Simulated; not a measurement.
# Ga2O3 (C2/m): Bi in place of Ga, part 2 of 2

Aim: put Bi in place of Ga into a supercell of Ga2O3 (C2/m) with 40 atoms, relax the atoms and find what it costs and how the neighbours respond.

DFT PBEsol, scalar-relativistic, plane waves, PAW.

## Step 3: The output, continued: Bi_Ga, charge +0, atoms relaxed at the host's cell

The log, continued:

```text
  k-point 0: bands = ["-12.5578", "-12.5264", "-12.3889", "-12.3438", "-12.3259", "-10.3659", "-9.8305", "-9.6005", "-9.5296", "-9.4039", "-9.3421", "-9.2953", "-9.2306", "-9.1775", "-9.1040", "-9.0190", "-8.9877", "-8.9473", "-8.8694", "-8.8340", "-8.7498", "-8.6901", "-8.6763", "-8.6375", "-8.6147", "-8.5957", "-8.5397", "-8.3334", "-8.2598", "-4.4449", "-4.4247", "-4.4062", "-4.3925", "-4.3773", "-4.3618", "-4.3457", "-4.3348", "-4.3171", "-4.3017", "-4.2969", "-4.2905", "-4.2849", "-4.2750", "-4.2666", "-4.2588", "-4.2535", "-4.2508", "-4.2365", "-4.2260", "-4.2189", "-4.2072", "-4.1952", "-4.1903", "-4.1866", "-4.1790", "-4.1685", "-4.1573", "-4.1488", "-4.1466", "-4.1348", "-4.1304", "-4.1176", "-4.1068", "-4.0944", "-4.0804", "-4.0774", "-4.0681", "-4.0583", "-4.0499", "-4.0403", "-4.0184", "-4.0074", "-4.0048", "-3.9918", "-3.9709", "-3.9606", "-3.9468", "-3.9405", "-3.9381", "-3.9242", "-3.9151", "-3.9020", "-3.8885", "-3.8816", "-3.8671", "-3.8593", "-3.8533", "-3.8459", "-3.8329", "-3.8277", "-3.8093", "-3.7832", "-3.7579", "-3.7294", "-3.6295", "-3.5125", "-3.4967", "-3.3977", "-3.3323", "-3.2722", "-3.1978", "-3.1362", "-3.1196", "-3.0891", "-0.1961", "1.4386", "1.6823", "1.8529", "2.0242", "2.2302", "2.3818", "2.4537", "2.8836", "2.9655", "3.1054", "3.2542", "3.3482", "3.3924", "3.4575", "3.7719", "3.8440", "4.0968", "4.3053", "4.4056", "4.5516", "4.5776", "4.6091", "4.6794", "4.7382", "4.9908", "5.0486", "5.1583", "5.2074", "5.2697", "5.3166", "5.4767", "5.5825", "5.6439", "5.7266", "5.8413", "5.9005", "6.0367", "6.1488", "6.2018", "6.2503", "6.3890", "6.4323", "6.5370", "6.5794", "6.6707", "6.7392", "6.8186", "6.9322", "6.9663", "7.0351", "7.1528", "7.2419", "7.3104", "7.3271", "7.3636", "7.4414", "7.5013", "7.5937", "7.6303", "7.6660", "7.7093", "7.7855", "7.8144", "7.8715", "7.9352", "7.9517", "8.0417", "8.1249", "8.2818", "8.3921", "8.4677", "9.4950", "11.9758", "13.6649", "13.9977", "14.2639", "14.3703", "14.5117", "14.6040", "14.7857", "14.9844", "15.0710", "15.1852", "15.2529", "15.4027", "15.7047", "15.8401", "16.0181", "16.1830", "16.4965", "16.6421", "16.7731", "17.0317", "17.2232", "17.2893", "17.4434", "17.5520", "17.7482", "17.8617", "18.1030", "18.1988", "18.4653", "18.5534", "18.6807", "18.8804", "19.2657", "19.4093", "19.5070", "19.5721", "19.7988", "19.8220", "19.9088"]
  k-point 1: bands = ["-12.5579", "-12.5264", "-12.3889", "-12.3438", "-12.3258", "-10.2773", "-9.9967", "-9.6722", "-9.5434", "-9.4318", "-9.2625", "-9.2001", "-9.1746", "-9.1435", "-9.0816", "-9.0550", "-9.0070", "-8.9068", "-8.8556", "-8.8090", "-8.7716", "-8.7283", "-8.6922", "-8.6597", "-8.6129", "-8.5918", "-8.5465", "-8.3444", "-8.2675", "-4.4515", "-4.4250", "-4.4007", "-4.3823", "-4.3705", "-4.3559", "-4.3503", "-4.3328", "-4.3291", "-4.3074", "-4.3003", "-4.2908", "-4.2828", "-4.2786", "-4.2690", "-4.2618", "-4.2540", "-4.2422", "-4.2312", "-4.2288", "-4.2217", "-4.2150", "-4.1999", "-4.1898", "-4.1866", "-4.1796", "-4.1660", "-4.1567", "-4.1463", "-4.1436", "-4.1322", "-4.1212", "-4.1137", "-4.1044", "-4.0995", "-4.0902", "-4.0809", "-4.0752", "-4.0576", "-4.0480", "-4.0402", "-4.0208", "-4.0060", "-3.9931", "-3.9827", "-3.9803", "-3.9659", "-3.9535", "-3.9462", "-3.9325", "-3.9259", "-3.9109", "-3.8922", "-3.8858", "-3.8789", "-3.8704", "-3.8565", "-3.8465", "-3.8352", "-3.8265", "-3.8181", "-3.7941", "-3.7770", "-3.7536", "-3.6703", "-3.6206", "-3.5837", "-3.5106", "-3.4567", "-3.3342", "-3.3063", "-3.2149", "-3.1449", "-3.0983", "-3.0735", "-0.1669", "1.6365", "1.8476", "2.0018", "2.1009", "2.2095", "2.3290", "2.3607", "2.4572", "2.6611", "2.7956", "3.2992", "3.4122", "3.4352", "3.5123", "3.9781", "4.0351", "4.2545", "4.3247", "4.3987", "4.5393", "4.5902", "4.6129", "4.7158", "4.8665", "4.8790", "4.9577", "5.0200", "5.0506", "5.2487", "5.3267", "5.3997", "5.5637", "5.6398", "5.6790", "5.8198", "6.1646", "6.2037", "6.2406", "6.2665", "6.3500", "6.3729", "6.4142", "6.5078", "6.5595", "6.6401", "6.7225", "6.8339", "6.9276", "6.9729", "7.0151", "7.1120", "7.1774", "7.3233", "7.4071", "7.4261", "7.4504", "7.5219", "7.5439", "7.5851", "7.6254", "7.7171", "7.7509", "7.7918", "7.8346", "7.9494", "7.9750", "8.0530", "8.1253", "8.2269", "8.3150", "8.3915", "9.5680", "12.4134", "13.3231", "13.7818", "13.9806", "14.2210", "14.4046", "14.5890", "14.6904", "14.8824", "15.0482", "15.1849", "15.4279", "15.7965", "15.8622", "16.0163", "16.2042", "16.3133", "16.4303", "16.6004", "16.9343", "17.0931", "17.2121", "17.3123", "17.4146", "17.5589", "17.7295", "17.9290", "18.2580", "18.3089", "18.4514", "18.5597", "18.6696", "18.8012", "19.1196", "19.2250", "19.4438", "19.5140", "19.5544", "19.6780", "19.9682"]
  k-point 2: bands = ["-12.5577", "-12.5260", "-12.3889", "-12.3438", "-12.3259", "-10.2497", "-9.9064", "-9.7379", "-9.6508", "-9.4839", "-9.2696", "-9.2316", "-9.1719", "-9.1113", "-9.0586", "-9.0127", "-8.9914", "-8.9427", "-8.8532", "-8.8075", "-8.7576", "-8.7065", "-8.6572", "-8.6458", "-8.6171", "-8.6021", "-8.5448", "-8.3297", "-8.2889", "-4.4488", "-4.4154", "-4.4072", "-4.4021", "-4.3779", "-4.3735", "-4.3460", "-4.3414", "-4.3256", "-4.3131", "-4.3045", "-4.2946", "-4.2911", "-4.2835", "-4.2741", "-4.2729", "-4.2552", "-4.2459", "-4.2405", "-4.2298", "-4.2228", "-4.2134", "-4.2072", "-4.1925", "-4.1844", "-4.1732", "-4.1625", "-4.1540", "-4.1469", "-4.1419", "-4.1324", "-4.1174", "-4.1070", "-4.1017", "-4.0945", "-4.0846", "-4.0769", "-4.0702", "-4.0652", "-4.0571", "-4.0418", "-4.0276", "-4.0094", "-4.0008", "-3.9913", "-3.9785", "-3.9685", "-3.9591", "-3.9418", "-3.9309", "-3.9207", "-3.8993", "-3.8921", "-3.8830", "-3.8726", "-3.8624", "-3.8537", "-3.8421", "-3.8300", "-3.8204", "-3.7958", "-3.7714", "-3.7168", "-3.6585", "-3.6273", "-3.5774", "-3.5352", "-3.5108", "-3.4673", "-3.3759", "-3.3272", "-3.2719", "-3.2160", "-3.1866", "-3.0759", "-0.1623", "1.6568", "1.7964", "1.9900", "2.0645", "2.2450", "2.2793", "2.4324", "2.5048", "2.6500", "2.8073", "3.2439", "3.3642", "3.4281", "3.6969", "3.7743", "3.8516", "4.0297", "4.2164", "4.2977", "4.4289", "4.6167", "4.7238", "4.8326", "4.9391", "4.9916", "5.0411", "5.0980", "5.2720", "5.4034", "5.5151", "5.5684", "5.6540", "5.7258", "5.7815", "5.8571", "5.9498", "5.9819", "6.0635", "6.1405", "6.2002", "6.2451", "6.3764", "6.4994", "6.5681", "6.6473", "6.8377", "6.9251", "6.9430", "7.0451", "7.0784", "7.2089", "7.2333", "7.2964", "7.3631", "7.3793", "7.4477", "7.4774", "7.5342", "7.5914", "7.6384", "7.7319", "7.7426", "7.7936", "7.8626", "7.9054", "7.9628", "7.9937", "8.0629", "8.2512", "8.3706", "8.4028", "9.5839", "12.6320", "13.4105", "13.6627", "13.7977", "14.0990", "14.4352", "14.6714", "14.9083", "14.9845", "15.2123", "15.3331", "15.4287", "15.5882", "15.6444", "15.9176", "16.1202", "16.2393", "16.3812", "16.5348", "16.7763", "16.8684", "17.1218", "17.2558", "17.4111", "17.5477", "17.6617", "17.7774", "18.1060", "18.1816", "18.3133", "18.5017", "18.6041", "18.7555", "18.9388", "19.1268", "19.2972", "19.4935", "19.7054", "19.8179", "19.9361"]
  k-point 3: bands = ["-12.5577", "-12.5260", "-12.3889", "-12.3438", "-12.3259", "-10.2238", "-10.0049", "-9.7111", "-9.6050", "-9.4007", "-9.2865", "-9.2595", "-9.1657", "-9.1356", "-9.0633", "-9.0224", "-8.9904", "-8.9127", "-8.8917", "-8.8272", "-8.7939", "-8.6907", "-8.6536", "-8.6350", "-8.6138", "-8.5836", "-8.5482", "-8.3220", "-8.2872", "-4.4466", "-4.4131", "-4.4058", "-4.3929", "-4.3756", "-4.3726", "-4.3511", "-4.3403", "-4.3328", "-4.3205", "-4.3112", "-4.2979", "-4.2947", "-4.2836", "-4.2721", "-4.2681", "-4.2579", "-4.2519", "-4.2436", "-4.2284", "-4.2214", "-4.2192", "-4.2060", "-4.1852", "-4.1785", "-4.1729", "-4.1646", "-4.1552", "-4.1480", "-4.1407", "-4.1267", "-4.1200", "-4.1174", "-4.1078", "-4.1001", "-4.0869", "-4.0797", "-4.0687", "-4.0639", "-4.0496", "-4.0355", "-4.0211", "-4.0081", "-3.9960", "-3.9834", "-3.9803", "-3.9658", "-3.9564", "-3.9417", "-3.9334", "-3.9181", "-3.9033", "-3.8897", "-3.8766", "-3.8729", "-3.8539", "-3.8439", "-3.8394", "-3.8241", "-3.8139", "-3.7959", "-3.7721", "-3.7372", "-3.6665", "-3.6392", "-3.5899", "-3.5677", "-3.5153", "-3.4592", "-3.3553", "-3.3257", "-3.2844", "-3.2027", "-3.1608", "-3.0850", "-0.1608", "1.5791", "1.7865", "1.9926", "2.1316", "2.3206", "2.3749", "2.4783", "2.5473", "2.6207", "2.8313", "2.9266", "3.3106", "3.4645", "3.6623", "3.7389", "3.8490", "3.9312", "4.2238", "4.4274", "4.5472", "4.6915", "4.7717", "4.8201", "4.9459", "4.9906", "5.0517", "5.1029", "5.2782", "5.3838", "5.4138", "5.5251", "5.6424", "5.6801", "5.7249", "5.8511", "5.9669", "6.1111", "6.2065", "6.2305", "6.2478", "6.3459", "6.4123", "6.4235", "6.5101", "6.5759", "6.6642", "6.8443", "6.8939", "6.9732", "7.0712", "7.1820", "7.2544", "7.2740", "7.3542", "7.3994", "7.4672", "7.4895", "7.5463", "7.6186", "7.6745", "7.7419", "7.7734", "7.8138", "7.8402", "7.8784", "7.9506", "8.0092", "8.0974", "8.2897", "8.3785", "8.4241", "9.5835", "12.5943", "13.3539", "13.6270", "13.9692", "14.2964", "14.4709", "14.6295", "14.7155", "14.8091", "15.0532", "15.2542", "15.4747", "15.5669", "15.7555", "15.9904", "16.1137", "16.2248", "16.3774", "16.5720", "16.8062", "16.9729", "17.1415", "17.2868", "17.4590", "17.6026", "17.7639", "17.8692", "17.9912", "18.0630", "18.3236", "18.4255", "18.5586", "18.7434", "18.9521", "19.0830", "19.2512", "19.3946", "19.6591", "19.8654", "19.9720"]
--- Relaxed structure (7 steps of the walk, 7 accepted, 0 SCFs on fresh bases) ---
  F+E_penalty+E_count = -81862.84389848 eV   max|allowed force component| = 5.797e-3 eV/Å
  atoms:
    - { symbol: Bi, position: [0.6306346812025252, 0.6720047926048305, 0.6527454551733963] }
    - { symbol: Ga, position: [0.9105705224671194, 0.4115967652868757, 0.4068727291819776] }
    - { symbol: Ga, position: [0.15392947595617726, 0.16227276961912115, 0.1652727363446301] }
    - { symbol: Ga, position: [0.39465015979563073, 0.9187356985348432, 0.9227420640591829] }
    - { symbol: Ga, position: [0.6016576798314222, 0.08541522811826385, 0.08681764173812745] }
    - { symbol: Ga, position: [0.8474950400280575, 0.8350851019028921, 0.8409385891599773] }
    - { symbol: Ga, position: [0.1053875948208961, 0.5855608956081205, 0.5857505248466123] }
    - { symbol: Ga, position: [0.35057490958674176, 0.3299134933335881, 0.33675834303502755] }
    - { symbol: Ga, position: [0.4648975744565137, 0.7121154412251505, 0.31997167767526524] }
    - { symbol: Ga, position: [0.7184091218996, 0.4645517798939356, 0.082798065644964] }
    - { symbol: Ga, position: [0.9694787710344009, 0.21459609578549488, 0.831357299670797] }
    - { symbol: Ga, position: [0.20277409815237984, 0.9751362716447083, 0.5820156458837094] }
    - { symbol: Ga, position: [0.7910952211430953, 0.041797802517564875, 0.4160041397230343] }
    - { symbol: Ga, position: [0.03450349813304382, 0.7830674273649859, 0.17131134694551342] }
    - { symbol: Ga, position: [0.26599851932156987, 0.5240864819463804, 0.9329773937224541] }
    - { symbol: Ga, position: [0.527457091468944, 0.26394728509630916, 0.6728937409142026] }
    - { symbol: O, position: [0.4774554871285991, 0.4594441705613212, 0.7753575224355684] }
    - { symbol: O, position: [0.7450415197327409, 0.24887389828897188, 0.5056597924942361] }
    - { symbol: O, position: [0.008676282275278668, 0.9873028515000402, 0.2576848793920464] }
    - { symbol: O, position: [0.24687846962980187, 0.7402880163536997, 0.0020596259445094384] }
    - { symbol: O, position: [0.7509973694888353, 0.26170523278509195, 0.9925088421061374] }
    - { symbol: O, position: [0.9927414743881287, 0.009978413541934184, 0.747878544156706] }
    - { symbol: O, position: [0.27361178357193733, 0.7503725863207575, 0.5061873453662378] }
    - { symbol: O, position: [0.49683014540280424, 0.5035507001124938, 0.23982751107945485] }
    - { symbol: O, position: [0.4078265689969883, 0.93695543671286, 0.15257562012694667] }
    - { symbol: O, position: [0.6551562150685509, 0.6938730593392791, 0.9195079878246277] }
    - { symbol: O, position: [0.9332461658955107, 0.4209737616934236, 0.6422195880126625] }
    - { symbol: O, position: [0.1590169429396862, 0.18396633092596126, 0.39922677782157817] }
    - { symbol: O, position: [0.8622624483699197, 0.8250081053208186, 0.5928968651390389] }
    - { symbol: O, position: [0.0942996529431642, 0.5658253113810612, 0.3469718087533272] }
    - { symbol: O, position: [0.33974068276966374, 0.30828657853950403, 0.10754311994515961] }
    - { symbol: O, position: [0.5911828181212362, 0.057467529670270134, 0.8541910935647717] }
    - { symbol: O, position: [0.05989587194654711, 0.5949648470306954, 0.8230642989251848] }
    - { symbol: O, position: [0.3219445992613294, 0.35391276683951234, 0.561010997763514] }
    - { symbol: O, position: [0.5759429719172792, 0.09277207631687112, 0.32176920970550427] }
    - { symbol: O, position: [0.8246992084678704, 0.856353536855698, 0.06760888846617902] }
    - { symbol: O, position: [0.17799387868631306, 0.15761774713470883, 0.934355245099201] }
    - { symbol: O, position: [0.39835113465448974, 0.9588558248472399, 0.6845563613597573] }
    - { symbol: O, position: [0.7003721577947677, 0.6537277096799213, 0.3819281463989165] }
    - { symbol: O, position: [0.9363221912504349, 0.39804017776479844, 0.17618253439986248] }
```

It took 74 s on 8 threads of Arm Neoverse V2, shared host; peak memory 2.1 GiB.

Step by step:

| step | energy from step 1 (eV/cell) | largest force component (eV/Å) |
| --- | --- | --- |
| 1 | 0.0000 | 5.2954 |
| 2 | -3.5840 | 2.3172 |
| 3 | -4.1991 | 0.7766 |
| 4 | -4.3042 | 0.6013 |
| 5 | -4.3505 | 0.1118 |
| 6 | -4.3622 | 0.0465 |
| 7 | -4.3630 | 0.0058 |

Step 1 is the start.

The atom that moved most is O38, by 0.41 Å.

It ends with free energy -81862.844 eV, gap on the mesh 2.39 eV.

Density in a lattice plane of the grid's cell (edges 7.54 and 7.65 Å, at 0.165 of the third edge), which holds Ga and O.

Ten even steps from ' ' (0.04 e/Å³) to '@' (40.51 e/Å³):
```
                  ....                          
                    ....                        
..                                              
++%%::                                          
..++--                                          
                                                
                                                
                                                
                                                
                                                
                                            ..  
                                            ....
                                              ..
                                                
                                                
    ..==--                                      
      ++@@::                                    
        ....                                    
                                                
                                                
```
Columns run along the first of these edges and rows up along the second, over one cell in 24 and 20 even steps from the bottom left corner. Atoms in the plane (fractional): Ga at (0.15, 0.16), Ga at (0.03, 0.78), O at (0.41, 0.94), O at (0.94, 0.40).

ELF in the same plane.

Values, 12 rows by 12 columns:
```
0.26 0.41 0.12 0.17 0.79 0.40 0.81 0.14 0.18 0.49 0.36 0.14
0.03 0.12 0.11 0.03 0.36 0.74 0.69 0.14 0.12 0.69 0.72 0.23
0.05 0.03 0.18 0.12 0.03 0.12 0.16 0.08 0.03 0.27 0.61 0.27
0.15 0.20 0.14 0.13 0.04 0.23 0.20 0.08 0.03 0.02 0.05 0.10
0.04 0.09 0.08 0.04 0.06 0.70 0.78 0.39 0.12 0.08 0.12 0.11
0.58 0.04 0.03 0.04 0.05 0.56 0.82 0.64 0.19 0.19 0.64 0.81
0.83 0.26 0.09 0.48 0.41 0.08 0.40 0.43 0.19 0.18 0.68 0.44
0.83 0.37 0.16 0.77 0.82 0.55 0.04 0.04 0.11 0.16 0.36 0.80
0.32 0.16 0.14 0.52 0.79 0.71 0.11 0.06 0.06 0.10 0.06 0.21
0.13 0.09 0.11 0.14 0.30 0.30 0.13 0.17 0.11 0.06 0.03 0.09
0.68 0.23 0.10 0.16 0.29 0.17 0.16 0.13 0.17 0.07 0.04 0.46
0.78 0.66 0.14 0.30 0.84 0.82 0.36 0.17 0.17 0.10 0.04 0.35
```
Columns run along the first of these edges and rows up along the second, over one cell in 12 and 12 even steps from the bottom left corner. Atoms in the plane (fractional): Ga at (0.15, 0.16), Ga at (0.03, 0.78), O at (0.41, 0.94), O at (0.94, 0.40).

Both are smooth fields of the valence electrons: close to the nuclei they are not physical.

Maxima of ELF outside the ion cores: 0.87 beside O, off the lines to its neighbours, 0.6 Å from O; 0.85 in the shell around O, 0.6 Å from O; 0.84 on the O–Ga line, 0.6 Å from O.

## Step 4: The neighbours

| state | neighbours of the first change (round the atom where it ends) | largest move from the ideal sites (Å) | cell moment (μB) | gap on the mesh (eV) |
| --- | --- | --- | --- | --- |
| ideal sites | 1 O at 1.94, 2 O at 1.95, 1 O at 2.02, 2 O at 2.08 Å |  | 0.00 |  |
| charge 0 | 1 O at 2.21, 1 O at 2.24, 1 O at 2.26, 1 O at 2.33, 1 O at 2.35, 1 O at 2.36 Å | 0.42 | 0.00 | 2.39 |

## Step 5: Summary of results

This closing draws on all 2 parts.

```
                 quantity    value
formation energy, neutral  3.28 eV
    largest move, neutral   0.42 Å
```

With atoms taken from and given to the elements' standard states, the neutral defect costs 3.28 eV; that is one limit of the chemical potentials, and it holds no correction for gases. In the neutral cell the 6 nearest neighbours move out by 0.29 Å on average. A cell of 40 atoms is small: the defect feels its images, and no test of size was made. Spin–orbit coupling is left out.
